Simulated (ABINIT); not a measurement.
SiRu:

```
Ru Si
1.0
     4.70860    0.00000    0.00000
     0.00000    4.70860    0.00000
     0.00000    0.00000    4.70860
Ru Si
4 4
Direct
  0.12941 0.12941 0.12941
  0.37059 0.87059 0.62941
  0.62941 0.37059 0.87059
  0.87059 0.62941 0.37059
  0.83758 0.83758 0.83758
  0.66242 0.16242 0.33758
  0.33758 0.66242 0.16242
  0.16242 0.33758 0.66242
```

The cell comes from a database or a generator and needn't be the stable form of this composition.

Program: ABINIT 10.8.3 (patched build). Alike in all runs: no spin polarisation; cell as given; k mesh 6 × 6 × 6; cutoff (eV) 408; smearing fermi-dirac 0.05 eV.

Order these runs on this cell by their pressure, lowest first.
A. level PBE; potentials or basis JTH PAW PBE v2.0
B. level PBEsol; potentials or basis JTH PAW PBE v2.0
C. level LDA; potentials or basis JTH PAW LDA v2.0

C (-6.7 GPa), B (-2.1 GPa), A (4.4 GPa).

Caveats: the PAW data sets were made with another functional, which shifts forces and pressure a little (some runs).

Not every run made on this cell is shown here.

Wall times with 8 atoms in the input: PBE single point, 5.5 min on one thread of Arm Neoverse V1; LDA band structure, 7.3 min on one thread of Arm Neoverse V2; PBEsol band structure, 10 min on one thread of Arm Neoverse V2. This isn't a like-for-like benchmark. The hosts were shared with other jobs, which can slow a run.
